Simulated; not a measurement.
## CaInCu4 and its elements: a formation energy from the elements, step by step

Computed with the DFT code, driven from Python.

Notebook, run cell by cell (the value of a cell's last expression is shown):

**Cell 1**
```python
from collections import Counter

import dft as az
import numpy as np
```

**Cell 2**
```python
PHASES = {
    "CaInCu4": (
        [(0.0, 3.593609, 3.593609), (3.593609, 0.0, 3.593609), (3.593609, 3.593609, 0.0)],
        [
            ("Ca", (0.25, 0.25, 0.25)),
            ("In", (0.0, 0.0, 0.0)),
            ("Cu", (0.625724, 0.625724, 0.625724)),
            ("Cu", (0.625724, 0.625724, 0.122828)),
            ("Cu", (0.122828, 0.625724, 0.625724)),
            ("Cu", (0.625724, 0.122828, 0.625724)),
        ],
    ),
    "Ca": (
        [(0.0, 2.7942, 2.7942), (2.7942, 0.0, 2.7942), (2.7942, 2.7942, 0.0)],
        [
            ("Ca", (0.0, 0.0, 0.0)),
        ],
    ),
    "In": (
        [(-1.62547, 1.62547, 2.4737), (1.62547, -1.62547, 2.4737), (1.62547, 1.62547, -2.4737)],
        [
            ("In", (0.0, 0.0, 0.0)),
        ],
    ),
    "Cu": (
        [(0.0, 1.8075, 1.8075), (1.8075, 0.0, 1.8075), (1.8075, 1.8075, 0.0)],
        [
            ("Cu", (0.0, 0.0, 0.0)),
        ],
    ),
}
```

**Cell 3**
```python
def build(vectors, sites):
    crystal = az.Crystal(lattice=az.Lattice.of(vectors))
    for symbol, position in sites:
        crystal = crystal.atom(symbol, position)
    return crystal
```

**Cell 4**
```python
def compute(name, crystal):
    calc = (
        crystal.calculation()
        .functional("pbesol")
        .accuracy("medium")
        .scf(tolerance=1e-06)
        .basis(460)
        .kpoints(spacing=0.26)
        .occupations("cold", width=0.05)
        .stress()
    )
    calc = calc.relax(force_tolerance=0.03, max_steps=40, cell=True)
    return calc.run(threads=1, backend="cpu")
```

**Cell 5**
```python
def counts(outcome):
    return Counter(site.symbol for site in outcome.lattice.sites)
```

**Cell 6**
```python
def formation_energy(outcome, mu):
    n = counts(outcome)
    return (outcome.report["energy_sigma0_ev"] - sum(k * mu[element] for element, k in n.items())) / sum(n.values())
```

**Cell 7**
```python
def volume_per_atom(outcome):
    return abs(np.linalg.det(outcome.lattice.cell_ang)) / len(outcome.lattice.sites)
```

**Cell 8**
```python
phases = {name: build(*cell) for name, cell in PHASES.items()}
```

**Cell 9**
```python
done = {name: compute(name, crystal) for name, crystal in phases.items()}

# energy of one atom in its reference phase
references = {"Ca": "Ca", "In": "In", "Cu": "Cu"}
mu = {element: done[name].report["energy_sigma0_ev"] / len(done[name].lattice.sites) for element, name in references.items()}
```
Output:
```text
DeckWarning: scf.convergence.dr2_threshold = 1e-6 eV is looser than this run's default, which is 1e-7 eV or tighter. The error in the forces grows as the threshold's square root, so leave the key out unless less accurate forces are enough
DeckWarning: relax.cell: scf.convergence.dr2_threshold = 1e-6 eV is looser than the 6e-10 eV advised for a relaxation that steers and ends on the stress (1e-10 eV for each atom of the cell: 6). What an SCF threshold leaves in a stress goes as its square root, [...]
DeckWarning: relax.cell: scf.convergence.dr2_threshold = 1e-6 eV is looser than the 1e-10 eV advised for a relaxation that steers and ends on the stress (1e-10 eV for each atom of the cell: 1). What an SCF threshold leaves in a stress goes as its square root, [...]
```

**Cell 10**
```python
target = done["CaInCu4"]
heat = formation_energy(target, mu)
n = counts(target)
print("cell content:", dict(n), " volume", round(volume_per_atom(target), 3), "A^3/atom")
print("formation energy", round(heat, 4), "eV/atom,", round(heat * sum(n.values()), 4), "eV per cell")
print("bound against the elements" if heat < 0 else "unbound against the elements")
```
Output:
```text
cell content: {<Element.CA: 'Ca'>: 1, <Element.IN: 'In'>: 1, <Element.CU: 'Cu'>: 4}  volume 15.147 A^3/atom
formation energy -0.1823 eV/atom, -1.0936 eV per cell
bound against the elements
```

The settings weren't tested for convergence. For the metals among these phases the mesh is modest: differences between phases can be off by up to 40 meV an atom. The cells come from databases of deposited and of computed structures, and not all need be stable phases. Warnings are shown shortened and without file and line. The compound is the structure given, not necessarily its lowest; energies are at zero temperature, with no correction for gases. A semilocal functional's error on such energies is often 0.05 to 0.1 eV an atom, and 0.1 to 0.3 eV against gases such as O2 or F2. Hardware and time: 52 s on 1 thread of Arm Neoverse V1, on a shared host, peak memory 0.47 GiB.
